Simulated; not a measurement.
All numbers below come from an electronic-structure code, DFT PBE, scalar-relativistic, plane waves, PAW. All cells share a 420 eV cutoff and Γ-centred k meshes spaced at most about 0.3 Å⁻¹ (about 0.25 or finer for metals, 2π included). No spin polarisation.

Temperature and zero-point effects are left out.

Task: Which of these relaxed structures of GaS is the lowest in energy?
A. Space group P6_3/mmc (No. 194), hexagonal, a = 3.630 Å, c = 17.781 Å. Ga has 3 S at 2.36 Å and 1 Ga at 2.47 Å; S has 3 Ga at 2.36 Å.
B. Space group Cmcm (No. 63), orthorhombic, a = 3.631 Å, b = 13.060 Å, c = 3.652 Å. Ga is surrounded by 5 S at 2.56–2.59 Å; around S lie 5 Ga at 2.56–2.59 Å.

Result: A. The other, B, lies 0.32 eV/atom higher. Counting S atoms around Ga (those within 1.25 times the shortest such distance or 1.15 times the sum of covalent radii, 1.27 where that leaves under three): A has Ga 3; B has Ga 5. Origin: A, reached from a cell as deposited in COD, among other starts; B, invented. Shaken at random and relaxed again, A came back.

Weakly bound directions are ill-defined at this level, which has no dispersion term (P6_3/mmc, Cmcm), and this can change margins and order among such cells. Cells without such a test can be saddle points. Some structure types and database cells were kept out of the candidates from the start, so a known form may be missing.
